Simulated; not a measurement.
N interstitial in InP

All numbers below come from DFT PBE, scalar-relativistic, plane waves, PAW. (420 eV cutoff, 4×4×4 k-mesh, Gaussian smearing of 0.01 eV, collinear spin in charge 0, -2 alone)

Host crystal, relaxed:

```cif
data_structure
_symmetry_space_group_name_H-M 'P 1'
_symmetry_Int_Tables_number 1
_cell_length_a 4.2063
_cell_length_b 4.2063
_cell_length_c 6.9051
_cell_angle_alpha 90.000
_cell_angle_beta 90.000
_cell_angle_gamma 120.000
_cell_volume 105.80
loop_
_atom_site_label
_atom_site_type_symbol
_atom_site_fract_x
_atom_site_fract_y
_atom_site_fract_z
_atom_site_occupancy
In1 In 0.66667 0.33333 0.50017 1
In2 In 0.33333 0.66667 0.00017 1
P1 P 0.66667 0.33333 0.87483 1
P2 P 0.33333 0.66667 0.37483 1
```

Supercell of 16 atoms, rows in host cell vectors: 0 0 -1; 0 2 0; 2 0 0. Atoms relax at the host's cell, keeping the symmetry that the supercell leaves at the site. The cell is small, so energies carry finite-size errors of tenths of an eV. The host's Kohn–Sham gap is 0.50 eV.

Defect: N interstitial at (0.000, 0.000, 0.179) of the host cell, charge -2.

(1) Give the relaxed supercell.

Results:

(1)
```xyz
17
Lattice="0.0000 0.0000 -6.9051 -4.2063 7.2855 0.0000 8.4126 0.0000 0.0000" Properties=species:S:1:pos:R:3 pbc="T T T"
In    2.0848    1.2036   -3.5481
In    0.0000    4.8570   -3.0430
In    6.3278    1.2036   -3.5481
In    4.2063    4.8782   -3.5481
In    0.0000    2.1727   -6.7963
In   -2.3246    6.1991   -6.7963
In    4.2063    2.4285   -7.0339
In    2.3246    6.1991   -6.7963
P     2.1706    1.2532   -1.0028
P     0.0000    4.8570   -0.5153
P     6.2420    1.2532   -1.0028
P     4.2063    4.7791   -1.0028
P     0.0000    2.5454   -4.2076
P    -2.0019    6.0128   -4.2076
P     4.2063    2.4285   -4.4554
P     2.0019    6.0128   -4.2076
N     0.0000    0.0000   -6.1054
```
Around the defect: 3 In at 2.28 Å. The run ended with a moment of 1.00 μB, which may not be the ground spin state.

This wurtzite form isn't the usual stable structure of the compound.

Wall-clock times, where recorded: PBE single point (16 atoms), 17 s on 4 threads of Arm Neoverse V1; PBE relaxation (3 runs, 17 atoms), 83 s to 2.6 min each on 4 threads of virtual AMD Turin (Zen 5). Launch command of the longest: `dft run input.yaml --threads 4 --pin off --max-ram 10240MiB --backend cpu --events-out ev --progress --plain --runs-dir out`. This isn't a like-for-like benchmark. The machines were shared, so the times are rough. The program was a development build.
